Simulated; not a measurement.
# Mo2N: starts and ends of a spin-polarised SCF

Aim: see which self-consistent states Mo2N reaches from different starts at one fixed geometry, and which of them is lowest. Mo$_{2}$N is taken in the deposited crystal structure (space group I4_1/amd), 6 atoms in the cell. Source: COD entry 1541975; the sample's temperature and pressure aren't taken into account.

Program: an electronic-structure code. Level of theory: DFT r2SCAN, PAW, plane waves, scalar-relativistic. These are calculated values, not measurements.

## Step 1: The structure to begin with

The structure is tetragonal, space group I4_1/amd (No. 141). The conventional cell has a = 4.200 Å, b = 4.200 Å, c = 8.000 Å, α = 90.00°, β = 90.00°, γ = 90.00°. Around Mo (site symmetry 2mm) lie 3 N at 2.06 to 2.10 Å. Around N (site symmetry -4m2) lie 6 Mo at 2.06 to 2.10 Å.

As a file:

```cif
data_structure
_symmetry_space_group_name_H-M 'P 1'
_symmetry_Int_Tables_number 1
_cell_length_a 4.9820
_cell_length_b 4.9820
_cell_length_c 4.9820
_cell_angle_alpha 130.139
_cell_angle_beta 130.139
_cell_angle_gamma 73.185
_cell_volume 70.56
loop_
_atom_site_label
_atom_site_type_symbol
_atom_site_fract_x
_atom_site_fract_y
_atom_site_fract_z
_atom_site_occupancy
Mo1 Mo 0.25800 0.25800 0.00000 1
Mo2 Mo 0.00800 0.50800 0.50000 1
Mo3 Mo 0.49200 0.99200 0.50000 1
Mo4 Mo 0.74200 0.74200 0.00000 1
N1 N 0.00000 0.00000 0.00000 1
N2 N 0.75000 0.25000 0.50000 1
```

In tables a label like N6 counts atoms in the order of input.yaml; a structure file may count by element.

First come: parallel moments, plain SCF; opposed moments +--+, plain SCF; no spin polarisation; spin on, no moments given (the program may seed its own), plain SCF. Further starts follow from what these give.

“Plain SCF” means no search for lower states. 

The total moment includes the space between the atomic spheres.

## Step 2: Parallel moments, plain SCF

The input, input.yaml:

```yaml
crystal:
  lattice:
    - [-2.1, 2.1, 4.0]
    - [2.1, -2.1, 4.0]
    - [2.1, 2.1, -4.0]
  atoms:
    - { symbol: Mo, position: [0.258, 0.258, 0.0], spin: 2.0 }
    - { symbol: Mo, position: [0.008, 0.508, 0.5], spin: 2.0 }
    - { symbol: Mo, position: [0.492, 0.992, 0.5], spin: 2.0 }
    - { symbol: Mo, position: [0.742, 0.742, 0.0], spin: 2.0 }
    - { symbol: "N", position: [0.0, 0.0, 0.0] }
    - { symbol: "N", position: [0.75, 0.25, 0.5] }
magnetization:
  spin_polarized: true
hamiltonian:
  xc: r2scan
  pseudopotentials: { kind: paw }
basis:
  ecutwfc: 500
kpoints:
  mp_grid: { grid: [5, 5, 6] }
scf:
  occupations: { method: fermi_dirac, width: 0.1 }
  lower_state_search: "off"
output:
  forces: true
  stress: true
```

The run is started by

```console
dft run input.yaml --threads 2 --pin off --max-ram 5120MiB --backend cpu --events-out ev --progress --plain --runs-dir out
```

Output, shortened:

```text
Warning: crystal.symmetry: narrowed to the stabiliser of the k-point mesh — unitary ops 16 → 4; excluded 12 operations that carry a point of the 5×5×6 mesh (shift [0, 0, 0]) off the mesh (the run samples exactly the mesh kpoints.mp_grid names, as under crystal.symmetry.detect: false, and [...]
Pseudopotentials: kind: paw
Pseudopotential: Mo, paw, valence charge 14, recommended cutoff 500 eV (meta_gga), Mo.paw
Pseudopotential: N, paw, valence charge 5, recommended cutoff 500 eV (meta_gga), N.paw
Functional definition: r2SCAN
[...]
Crystal: 6 atoms, lattice volume = 70.560 Å³
Basis set: ecut = 500 eV, 1783 PW (Γ), exchange–correlation on 160×160×160 points (64 copies of the dense FFT grid, shifted against one another)
Bands: 45, of which v1, the nominal top of the filled ones, is band 33 counted from 1 (32 counted from 0)
Symmetry: 4 space group operations
k-points: 48 of 150
[...]
Starting moments: Σ|m| = 8 μB on 4 of 6 sites
[...]
SCF iter   1: F=-20634.940290 eV  HF=-20642.282805 eV  |F-HF|=7.34e0  |Δ(HF+E_count)|=         —  Δρ=1.26e-1 (↑1.26e-1 ↓7.45e-2)  dr2=1.27e1  dr2_τ=6.95e-1  dr2_m=4.37e0  M=2.236 μB ∫|m|=2.435 μB  β_m=0.30  ethr=3.10e-3  ⟨swp⟩=5.9  Hψ=16724  notcnv=0
[...]
spin=Collinear: Kerker preconditioning applied to the charge; magnetization (m = ρ↑ − ρ↓) channel mixes plain (no charge-response kernel on spin).
[...]
spin-set hold released at iteration 7 (site moments contracting): the magnetisation degrees of freedom join the quasi-Newton model from the next iteration; the mixer history was flushed
[...]
SCF iter  19: F=-20641.915024 eV  HF=-20641.915024 eV  |F-HF|=1.45e-8  |Δ(HF+E_count)|=   1.44e-8  Δρ=3.16e-7 (↑3.16e-7 ↓3.16e-7)  dr2=9.50e-11  dr2_τ=6.79e-12  dr2_m=2.70e-11  M=0.000 μB ∫|m|=0.000 μB  ethr=1.00e-12  ⟨swp⟩=1.0  Hψ=12153  notcnv=0
WARN: the starting moments were not kept: the SCF closed with an absolute magnetisation of 1.1e-4 μB, where they sum to 8 μB in size (4 sites). That is at most 0.1 of that sum. Measured as dr2_m measures the in/out step, that magnetisation stands 1.1e-9 eV from none, at or under the [...]
this state was not tested for a lower state beside it, because the mixer in use, unlike msr1, does not test its closes by its own steps (another_mixer; see scf.mixing.algorithm and scf.lower_state_search)
SCF converged after 19 iterations
Magnetization: 0.0001 μB (33.0001 up, 32.9999 down)
Absolute magnetization: 0.0001 μB (∫|ρ↑−ρ↓|, with the PAW one-centre terms)
Spin contamination: 0.0000 ħ² per cell (⟨S²⟩ above its minimum at these occupations)
Per-site moments (μB) at R_I (Å): [(1.801672567595513e-5, 0.8513999999999999), (1.80167256759446e-5, 0.8513999999999999), (1.8016725676080558e-5, 0.8513999999999999), (1.8016725675976424e-5, 0.8513999999999999), (-1.2605799999135174e-6, 0.8513999999999999), (-1.2605799999884352e-6, [...]
Free energy (F): -20641.915024 eV
[...]
E sigma→0 (E₀):  -20641.849644 eV
Entropy (-TS):   -0.130760 eV (-21.793 meV/atom)
Fermi energy:    21.492625 eV
[...]
--- Forces (eV/Å), atoms counted from 1 ---
  atom   1  Mo     0.01356294     0.00563118     0.53615271
  atom   2  Mo     0.00563118     0.01356294     0.53615271
  atom   3  Mo    -0.01356294    -0.00563118    -0.53615271
  atom   4  Mo    -0.00563118    -0.01356294    -0.53615271
  atom   5  N     -0.00895897     0.00895897     0.00000000
  atom   6  N      0.00895897    -0.00895897     0.00000000
[...]
--- Stress (GPa, compression-positive) ---
        8.095649       0.096921      -0.088967
        0.096921       8.095649      -0.088967
       -0.088967      -0.088967       7.403532
  P = ⅓ Tr σ = 7.8649 GPa (78.649 kbar)
```

It took 49 s on 2 threads of Arm Neoverse V2, shared host; peak memory 0.82 GiB.

Result: non-magnetic, no gap on the k-mesh.

## Step 3: Opposed moments +--+, plain SCF

Edit input.yaml of step 2 so:

```diff
@@ -7,4 +7,4 @@
     - { symbol: Mo, position: [0.258, 0.258, 0.0], spin: 2.0 }
-    - { symbol: Mo, position: [0.008, 0.508, 0.5], spin: 2.0 }
-    - { symbol: Mo, position: [0.492, 0.992, 0.5], spin: 2.0 }
+    - { symbol: Mo, position: [0.008, 0.508, 0.5], spin: -2.0 }
+    - { symbol: Mo, position: [0.492, 0.992, 0.5], spin: -2.0 }
     - { symbol: Mo, position: [0.742, 0.742, 0.0], spin: 2.0 }
```

The run is started by

```console
dft run input.yaml --threads 2 --pin off --max-ram 5120MiB --backend cpu --events-out ev --progress --plain --runs-dir out
```

Output, shortened:

```text
Warning: crystal.symmetry: narrowed to the stabiliser of the k-point mesh — unitary ops 8 → 2; excluded 6 operations that carry a point of the 5×5×6 mesh (shift [0, 0, 0]) off the mesh (the run samples exactly the mesh kpoints.mp_grid names, as under crystal.symmetry.detect: false, and [...]
[... 13 lines as in an earlier run ...]
Symmetry: 2 space group operations
k-points: 48 of 150 (time reversal used)
[... 8 lines as in an earlier run ...]
Starting moments: Σ|m| = 8 μB on 4 of 6 sites
[... 2 lines as in an earlier run ...]
SCF iter   1: F=-20634.992996 eV  HF=-20642.908239 eV  |F-HF|=7.92e0  |Δ(HF+E_count)|=         —  Δρ=9.52e-2 (↑9.52e-2 ↓9.52e-2)  dr2=1.26e1  dr2_τ=6.04e-1  dr2_m=3.33e0  M=0.000 μB ∫|m|=3.274 μB  β_m=0.30  ethr=3.10e-3  ⟨swp⟩=5.6  Hψ=16464  notcnv=0  defer=42
[...]
[... 1 line as in an earlier run ...]
[...]
spin-set hold released at iteration 8 (site moments contracting): the magnetisation degrees of freedom join the quasi-Newton model from the next iteration; the mixer history was flushed
[...]
SCF iter  21: F=-20641.915024 eV  HF=-20641.915024 eV  |F-HF|=1.09e-11  |Δ(HF+E_count)|=   1.23e-9  Δρ=1.87e-7 (↑1.87e-7 ↓1.85e-7)  dr2=6.85e-12  dr2_τ=4.59e-13  dr2_m=1.46e-11  M=-0.000 μB ∫|m|=0.000 μB  ethr=1.00e-12  ⟨swp⟩=1.0  Hψ=12112  notcnv=0
WARN: the starting moments were not kept: the SCF closed with an absolute magnetisation of 9.6e-6 μB, where they sum to 8 μB in size (4 sites). That is at most 0.1 of that sum. Measured as dr2_m measures the in/out step, that magnetisation stands 8.2e-12 eV from none, at or under the [...]
[... 1 line as in an earlier run ...]
SCF converged after 21 iterations
Magnetization: -0.0000 μB (33.0000 up, 33.0000 down)
Absolute magnetization: 0.0000 μB (∫|ρ↑−ρ↓|, with the PAW one-centre terms)
Spin contamination: 0.0000 ħ² per cell (⟨S²⟩ above its minimum at these occupations)
Per-site moments (μB) at R_I (Å): [(6.93408787215954e-9, 0.8513999999999999), (-9.706560225905767e-9, 0.8513999999999999), (-9.706560095170234e-9, 0.8513999999999999), (6.934087830038447e-9, 0.8513999999999999), (2.3189820856655235e-7, 0.8513999999999999), (-2.319708274075915e-7, [...]
Free energy (F): -20641.915024 eV
[...]
E sigma→0 (E₀):  -20641.849644 eV
Entropy (-TS):   -0.130760 eV (-21.793 meV/atom)
Fermi energy:    21.492626 eV
[... 30 lines left out: energy terms, forces, stress ...]
```

It took 96 s on 2 threads of Arm Neoverse V2, shared host; peak memory 0.74 GiB.

The run ends in the same state as step 2 (non-magnetic); it took 21 iterations.

## Step 4: No spin polarisation

The input, input.yaml:

```yaml
crystal:
  lattice:
    - [-2.1, 2.1, 4.0]
    - [2.1, -2.1, 4.0]
    - [2.1, 2.1, -4.0]
  atoms:
    - { symbol: Mo, position: [0.258, 0.258, 0.0] }
    - { symbol: Mo, position: [0.008, 0.508, 0.5] }
    - { symbol: Mo, position: [0.492, 0.992, 0.5] }
    - { symbol: Mo, position: [0.742, 0.742, 0.0] }
    - { symbol: "N", position: [0.0, 0.0, 0.0] }
    - { symbol: "N", position: [0.75, 0.25, 0.5] }
hamiltonian:
  xc: r2scan
  pseudopotentials: { kind: paw }
basis:
  ecutwfc: 500
kpoints:
  mp_grid: { grid: [5, 5, 6] }
scf:
  occupations: { method: fermi_dirac, width: 0.1 }
  lower_state_search: "off"
output:
  forces: true
  stress: true
  write_density: true
  write_potential: true
  elf: true
  volumetric_format: npy
```

The run is started by

```console
dft run input.yaml --threads 2 --pin off --max-ram 5120MiB --backend cpu --events-out ev --progress --plain --runs-dir out
```

Output, shortened:

```text
[... 13 lines as in an earlier run ...]
Bands: 40, of which v1, the nominal top of the filled ones, is band 33 counted from 1 (32 counted from 0)
[... 9 lines as in an earlier run ...]
[...]
[... 2 lines as in an earlier run ...]
SCF iter   1: F=-20641.888470 eV  HF=-20641.812001 eV  |F-HF|=7.65e-2  |Δ(HF+E_count)|=         —  Δρ=1.11e-2  dr2=5.28e-2  dr2_τ=3.30e-1  ethr=1.77e-3  ⟨swp⟩=5.5  Hψ=7141  notcnv=0
[...]
SCF iter   8: F=-20641.915024 eV  HF=-20641.915024 eV  |F-HF|=1.58e-9  |Δ(HF+E_count)|=   1.00e-7  Δρ=2.46e-6  dr2=2.88e-9  dr2_τ=2.27e-10  ethr=1.52e-10  ⟨swp⟩=7.1  Hψ=12544  notcnv=0
[...]
SCF converged after 8 iterations
Free energy (F): -20641.915024 eV
[...]
E sigma→0 (E₀):  -20641.849644 eV
Entropy (-TS):   -0.130760 eV (-21.793 meV/atom)
Fermi energy:    21.492624 eV
[... 35 lines left out: energy terms, forces, stress, bands ...]
```

It took 14 s on 2 threads of Arm Neoverse V2, shared host; peak memory 0.69 GiB.

Nothing new: the 8 iterations lead to the state found in step 2 (non-magnetic).

## Step 5: Spin on, no moments given (the program may seed its own), plain SCF

Edit input.yaml of step 4 so:

```diff
@@ -29 +29,3 @@
   volumetric_format: npy
+magnetization:
+  spin_polarized: true
```

The run is started by

```console
dft run input.yaml --threads 2 --pin off --max-ram 5120MiB --backend cpu --events-out ev --progress --plain --runs-dir out
```

Output, shortened:

```text
[... 1 line as in an earlier run ...]
band count auto-derived: 47 (N_el = 66.0; filled up to band 33; 40 by the electrons, moments and atoms)
[... 12 lines as in an earlier run ...]
Bands: 47, of which v1, the nominal top of the filled ones, is band 33 counted from 1 (32 counted from 0)
[... 12 lines as in an earlier run ...]
SCF iter   1: F=-20636.347579 eV  HF=-20644.557166 eV  |F-HF|=8.21e0  |Δ(HF+E_count)|=         —  Δρ=6.01e-2 (↑6.01e-2 ↓6.01e-2)  dr2=1.17e1  dr2_τ=3.05e-1  dr2_m=0.00e0  M=0.000 μB ∫|m|=0.000 μB  β_m=0.30  ethr=3.10e-3  ⟨swp⟩=5.6  Hψ=8966  notcnv=0  defer=18
[...]
[... 1 line as in an earlier run ...]
[...]
SCF iter  12: F=-20641.915024 eV  HF=-20641.915024 eV  |F-HF|=3.53e-9  |Δ(HF+E_count)|=   2.77e-8  Δρ=2.60e-6 (↑2.60e-6 ↓2.60e-6)  dr2=1.26e-8  dr2_τ=1.07e-9  dr2_m=0.00e0  M=0.000 μB ∫|m|=0.000 μB  ethr=1.52e-10  ⟨swp⟩=12.2  Hψ=12441  notcnv=0
[...]
this state was not tested for a lower state beside it, because too few of the mixer's solves of this state at the end of the SCF gave a reading for the test (the SCF was short, the solves that were read can be of a state that the SCF has left, the mixer's history had been emptied shortly [...]
SCF converged after 12 iterations
Magnetization: 0.0000 μB (33.0000 up, 33.0000 down)
Absolute magnetization: 0.0000 μB (∫|ρ↑−ρ↓|)
Spin contamination: 0.0000 ħ² per cell (⟨S²⟩ above its minimum at these occupations)
Per-site moments (μB) at R_I (Å): [(0.0, 0.8513999999999999), (0.0, 0.8513999999999999), (0.0, 0.8513999999999999), (0.0, 0.8513999999999999), (0.0, 0.8513999999999999), (0.0, 0.8513999999999999)]
Free energy (F): -20641.915024 eV
[...]
E sigma→0 (E₀):  -20641.849644 eV
Entropy (-TS):   -0.130760 eV (-21.793 meV/atom)
Fermi energy:    21.492618 eV
[... 35 lines left out: energy terms, forces, stress, bands ...]
```

Run time: 29 s. Hardware: 2 threads of Arm Neoverse V2, shared host; peak memory 0.8 GiB.

Nothing new: the 12 iterations lead to the state found in step 2 (non-magnetic).

## Step 6: Parallel moments scaled by 1.5, plain SCF

The input, input.yaml:

```yaml
crystal:
  lattice:
    - [-2.1, 2.1, 4.0]
    - [2.1, -2.1, 4.0]
    - [2.1, 2.1, -4.0]
  atoms:
    - { symbol: Mo, position: [0.258, 0.258, 0.0], spin: 3.0 }
    - { symbol: Mo, position: [0.008, 0.508, 0.5], spin: 3.0 }
    - { symbol: Mo, position: [0.492, 0.992, 0.5], spin: 3.0 }
    - { symbol: Mo, position: [0.742, 0.742, 0.0], spin: 3.0 }
    - { symbol: "N", position: [0.0, 0.0, 0.0] }
    - { symbol: "N", position: [0.75, 0.25, 0.5] }
magnetization:
  spin_polarized: true
hamiltonian:
  xc: r2scan
  pseudopotentials: { kind: paw }
basis:
  ecutwfc: 500
kpoints:
  mp_grid: { grid: [5, 5, 6] }
scf:
  occupations: { method: fermi_dirac, width: 0.1 }
  lower_state_search: "off"
output:
  forces: true
  stress: true
```

The run is started by

```console
dft run input.yaml --threads 2 --pin off --max-ram 5120MiB --backend cpu --events-out ev --progress --plain --runs-dir out
```

Output, shortened:

```text
[... 24 lines as in an earlier run ...]
Starting moments: Σ|m| = 12 μB on 4 of 6 sites
[... 2 lines as in an earlier run ...]
SCF iter   1: F=-20634.114065 eV  HF=-20640.069834 eV  |F-HF|=5.96e0  |Δ(HF+E_count)|=         —  Δρ=1.19e-1 (↑1.19e-1 ↓7.62e-2)  dr2=1.26e1  dr2_τ=8.35e-1  dr2_m=3.95e0  M=3.521 μB ∫|m|=3.869 μB  β_m=0.30  ethr=3.10e-3  ⟨swp⟩=6.8  Hψ=17800  notcnv=0
[...]
[... 1 line as in an earlier run ...]
[...]
spin-set hold released at iteration 2 (the charge has settled, or the pull on large starting moments outlasts its swing): the magnetisation degrees of freedom join the quasi-Newton model from the next iteration; the mixer history was flushed
[...]
SCF iter  18: F=-20641.915024 eV  HF=-20641.915024 eV  |F-HF|=2.66e-10  |Δ(HF+E_count)|=   1.05e-9  Δρ=3.80e-7 (↑3.80e-7 ↓3.14e-7)  dr2=4.46e-11  dr2_τ=6.12e-12  dr2_m=5.19e-11  M=0.000 μB ∫|m|=0.000 μB  ethr=1.00e-12  ⟨swp⟩=1.0  Hψ=11856  notcnv=0
WARN: the starting moments were not kept: the SCF closed with an absolute magnetisation of 2.1e-5 μB, where they sum to 12 μB in size (4 sites). That is at most 0.1 of that sum. Measured as dr2_m measures the in/out step, that magnetisation stands 3.5e-11 eV from none, at or under the [...]
[... 1 line as in an earlier run ...]
SCF converged after 18 iterations
Magnetization: 0.0000 μB (33.0000 up, 33.0000 down)
Absolute magnetization: 0.0000 μB (∫|ρ↑−ρ↓|, with the PAW one-centre terms)
Spin contamination: 0.0000 ħ² per cell (⟨S²⟩ above its minimum at these occupations)
Per-site moments (μB) at R_I (Å): [(2.5302351489664396e-6, 0.8513999999999999), (2.5302351490297015e-6, 0.8513999999999999), (2.5302351489116086e-6, 0.8513999999999999), (2.530235148982614e-6, 0.8513999999999999), (6.615801547963874e-7, 0.8513999999999999), (6.615801548714554e-7, [...]
Free energy (F): -20641.915024 eV
[...]
E sigma→0 (E₀):  -20641.849644 eV
Entropy (-TS):   -0.130760 eV (-21.793 meV/atom)
Fermi energy:    21.492625 eV
[... 30 lines left out: energy terms, forces, stress ...]
```

Wall time 49 s (2 threads of Arm Neoverse V2, shared host); peak memory 0.83 GiB.

The run ends in the same state as step 2 (non-magnetic); it took 18 iterations.

## Step 7: The runs side by side

```
step  iterations  state  moments of Mo1 Mo2 Mo3 Mo4 (μB)  total (μB)  gap (eV)  pressure (GPa)  above lowest (meV/atom)
   2          19      1              0.00 0.00 0.00 0.00        0.00      none             7.9                      0.0
   3          21      1              0.00 0.00 0.00 0.00        0.00      none             7.9                      0.0
   4           8      1              0.00 0.00 0.00 0.00        0.00      none             7.9                      0.0
   5          12      1              0.00 0.00 0.00 0.00        0.00      none             7.9                      0.0
   6          18      1              0.00 0.00 0.00 0.00        0.00      none             7.9                      0.0
```

States are numbered from the lowest. Starts by step: 2 parallel moments, plain SCF; 3 opposed moments +--+, plain SCF; 4 no spin polarisation; 5 spin on, no moments given (the program may seed its own), plain SCF; 6 parallel moments scaled by 1.5, plain SCF.

The 5 runs of this session took 3.9 min in all, from 14 s to 96 s each.

Decimal logarithm of the largest residual (eV) by iteration, counted through all cycles of a run:

```
iteration  step 2  step 3  step 4  step 5  step 6
        1     1.1     1.1    -0.5     1.1     1.1
        2     0.7     0.7    -1.8     0.6     0.6
        3     0.1     0.0    -2.7     0.2     0.3
        4    -0.1    -0.2    -3.2    -0.2    -0.4
        5    -0.3    -0.4    -3.8    -0.6    -1.2
        6    -0.6    -0.6    -4.8    -1.9    -1.7
        8    -1.2    -1.0    -8.5    -4.2    -3.2
       10    -4.1    -2.3       -    -5.8    -5.0
       12    -5.2    -3.4       -    -7.9    -6.1
       14    -6.7    -4.4       -       -    -7.4
       16    -8.1    -6.5       -       -    -9.1
       17    -8.5    -7.5       -       -    -9.8
       19   -10.0    -9.2       -       -       -
       21       -   -10.8       -       -       -
```

## Step 8: Summary of results

| quantity | value |
| --- | --- |
| distinct states | 1 from 5 converged runs |
| lowest state | non-magnetic |
| total moment | 0.00 μB per cell |
| gap on the k-mesh | none |
| pressure | 7.9 GPa |
| largest force | 0.536 eV/Å |

What this shows: The 5 converged runs end in 1 distinct state. Spin polarisation gains nothing here: every starting moment dies out. A lower state than any found can't be excluded. The mesh has less symmetry than the lattice, which lowers the symmetry of the run.
